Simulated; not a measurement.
This script for cell relaxations under several functionals of ZnSnAs2, space group R3m with the program's Python interface holds a mistake.

Script `lattice.py`:
```python
import dft as az
from ase import Atoms
import numpy as np

def edges_and_angles(cell):
    cell = np.asarray(cell)
    a, b, c = np.linalg.norm(cell, axis=1)
    cosines = cell[1] @ cell[2] / (b * c), cell[0] @ cell[2] / (a * c), cell[0] @ cell[1] / (a * b)
    return (a, b, c, *np.degrees(np.arccos(cosines)))


def main() -> None:
    atoms = Atoms(
        ["Zn", "Sn", "As", "As"],
        scaled_positions=[
            [0.63489, 0.63489, 0.63489],
            [0.11695, 0.11695, 0.11695],
            [0.99038, 0.99038, 0.99038],
            [0.50778, 0.50778, 0.50778],
        ],
        cell=[
            [2.10461, 1.2151, 6.85452],
            [-2.10461, 1.2151, 6.85452],
            [0.0, -2.4302, 6.85452],
        ],
        pbc=True,
    )
    system = az.Crystal.from_ase(atoms)

    model = (
        system.calculation()
        .basis(450)
        .kpoints(mesh=(6, 6, 6))
        .occupations("Fixed")
        .scf(tolerance=1e-09)
        .relax(cell=True, max_steps=60)
    )

    levels = [("blyp", "d3bj"), ("pbesol", "d3bj"), ("lda", "none")]
    print("level            a       b       c    alpha   beta  gamma  V/atom  steps")
    for name, dispersion in levels:
        seen = []
        run = model.functional(name, dispersion=dispersion).session().plan()
        result = run.execute(on_event=lambda e: seen.append(e) if e["event"] == "relax_step" else None)
        cell = result.lattice.cell_ang
        label = name if dispersion == "none" else f"{name}+{dispersion}"
        print("{:13s} {:7.4f} {:7.4f} {:7.4f} {:6.2f} {:6.2f} {:6.2f}".format(label, *edges_and_angles(cell)), f"{abs(np.linalg.det(cell)) / len(result.lattice.sites):7.3f} {len(seen):5d}")


if __name__ == "__main__":
    main()
```

Running `python lattice.py` prints:
```text
level            a       b       c    alpha   beta  gamma  V/atom  steps
DeckWarning: relax.cell: scf.convergence.dr2_threshold = 1e-9 eV is looser than the 4e-10 eV advised for a relaxation that steers and ends on the stress (1e-10 eV for each atom of the cell: 4). What an SCF threshold leaves in a stress goes as its square root, and in the free energy as the threshold itself, and one threshold admits the most on a small cell: of the crystals measured, under no hybrid functional and no lock of the moments, on runs that ended without the residual-converged pass, on [...]
RunWarning: iter 1: σ=0 fill of 28 bands saw a band overlap (occupied 8.0795 eV > unoccupied 8.0621 eV) — on an unconverged iterate often a transient of an unconverged empty band; one that stands at the close is told there (band_overlap_at_count); if the run fails to converge, the spectrum is likely genuinely metallic at σ=0 — use a smearing of finite width or the tetrahedron method (which not every kind of run takes: see the entry of scf.occupations.method in the input reference), with at [...]
RunWarning: a fill by count may have filled part of one level: at k-index 0 the highest filled band, 8.791612 eV, and the lowest empty band, 8.791612 eV, stand 7.105e-15 eV apart, within the solve's uncertainty, 3.162e-5 eV. If they are one level, whatever splits it, however little, can move the result. A smearing (`scf.occupations.method` with a `width`) well over the split that the run's distortions make, where the deck can take one, can fill the level evenly. On an open shell (a free atom, a [...]
RunWarning: the bands overlap at the fill by count (28 filled at each k-point of a channel): the highest filled level, 8.791612 eV at k-index 0, stands 0.1590 eV over the lowest empty one, 8.632626 eV at k-index 12, so that a fill of the lowest levels lies lower and no gap is reported. A metal, or a carrier in a host's bands, wants a smearing of finite width or the tetrahedron method (`scf.occupations.method`). A defect's level that its images broaden is meant whole, and this fill is then the [...]
blyp+d3bj      7.1590  7.1590  7.1590  33.76  33.76  33.76  25.246     6
pbesol+d3bj    7.0353  7.0353  7.0353  33.88  33.88  33.88  24.107     7
lda            7.0553  7.0553  7.0553  33.79  33.79  33.79  24.195     6
```
(Warnings from the package without file and line, shortened, repeats left out.)

The script ran to its end, but the result can't be trusted. Why?

The fault: fixed occupations, though the bands overlap at this level of theory. Mended:

```diff
--- before
+++ after
@@ -33,3 +33,3 @@
         .kpoints(mesh=(6, 6, 6))
-        .occupations("Fixed")
+        .occupations("fermi_dirac", width=0.1)
         .scf(tolerance=1e-09)
```

After the fix:

```console
$ python lattice.py
level            a       b       c    alpha   beta  gamma  V/atom  steps
DeckWarning: relax.cell: scf.convergence.dr2_threshold = 1e-9 eV is looser than the 4e-10 eV advised for a relaxation that steers and ends on the stress (1e-10 eV for each atom of the cell: 4). What an SCF threshold leaves in a stress goes as its square root, and in the free energy as the threshold itself, and one [...]
blyp+d3bj      7.1719  7.1719  7.1719  33.70  33.70  33.70  25.293     5
pbesol+d3bj    7.0472  7.0472  7.0472  33.80  33.80  33.80  24.132     6
lda            7.0681  7.0681  7.0681  33.71  33.71  33.71  24.222     6
```
(Warnings from the package without file and line, shortened.)

Caveats:
- BLYP and dispersion corrections can be off by several per cent in the lattices of metals, and by several GPa in the pressure at a fixed cell.
- The mesh is modest for a metal, so energies can be off by several to tens of meV an atom and pressures by half a GPa or more; differences at equal mesh fare better.
- Edges and angles are those of the cell as typed, here a primitive one, not of the conventional cell.
- The structure comes from a database of computed cells and needn't be a stable or known phase.
- Hardware and time: 4.3 min on 1 thread of Arm Neoverse V1, on a shared host, peak memory 0.53 GiB.
